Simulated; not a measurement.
# Pressure against volume: VRu

```cif
data_structure
_symmetry_space_group_name_H-M 'P 1'
_symmetry_Int_Tables_number 1
_cell_length_a 2.9600
_cell_length_b 2.9600
_cell_length_c 3.0900
_cell_angle_alpha 90.000
_cell_angle_beta 90.000
_cell_angle_gamma 90.000
_cell_volume 27.07
loop_
_atom_site_label
_atom_site_type_symbol
_atom_site_fract_x
_atom_site_fract_y
_atom_site_fract_z
_atom_site_occupancy
V1 V 0.50000 0.50000 0.50000 1
Ru1 Ru 0.00000 0.00000 0.00000 1
```

The runs use the primitive cell with vectors (2.960, 0.000, 0.000), (0.000, 2.960, 0.000), (0.000, 0.000, 3.090) Å, to which the k mesh refers.

The cell is COD entry 1527436, as deposited and not checked against the literature; nothing was relaxed.

Other magnetic orders may lie lower; this is the state that the run reached.

Methods: DFT, PBE, all-electron LAPW, scalar-relativistic; DFT, PBE, PAW with the program's default frozen-core files, scalar-relativistic.

For LAPW: a Γ-centred 12×12×12 k mesh, Fermi–Dirac smearing of 0.03 eV, basis error target 1 meV/atom, spin-polarised from start moments V1 1.5 μB. PAW takes a cutoff of 420 eV at this cell. The runs share mesh, smearing and spin set-up. Plane-wave (PAW) pressures include the program's estimate of the Pulay term.

The cell above is scaled evenly, with fractional coordinates and shape held.

| V/V(cell) | V (Å³/atom) | P, LAPW (GPa) | P, PAW (GPa) | moment, LAPW (μB) |
| --- | --- | --- | --- | --- |
| 0.9500 | 12.860 | ? | ? | ? |
| 0.9750 | 13.198 | 7.55 | 7.64 | 0.29 |
| 1.0000 | 13.537 | 1.22 | 1.31 | 0.54 |
| 1.0250 | 13.875 | -4.49 | -4.41 | 0.63 |
| 1.0500 | 14.214 | -9.48 | -9.40 | 0.69 |

(1) Fill in the row V/V(cell) = 0.9500.

(2) What do Birch–Murnaghan fits to the pressures give?

Results:

(1) P, LAPW (GPa) = 15.17, P, PAW (GPa) = 15.28, moment, LAPW (μB) = 0.12.

(2) LAPW: V0 = 13.60 Å³/atom, B0 = 237 GPa, B0′ = 4.5; PAW: V0 = 13.61 Å³/atom, B0 = 237 GPa, B0′ = 4.6.

Time and hardware: 10 timed runs behind this (inputs of 2 atoms) needed 25 s to 3.2 min of wall time each (median 99 s), on one thread of Arm Neoverse V1. Launch command: `dft run input.yaml --threads 1 --pin off --max-ram 3072MiB --backend cpu --events-out ev --progress --plain --runs-dir out`. The hosts were shared, so the times are rough. The program was a development build.
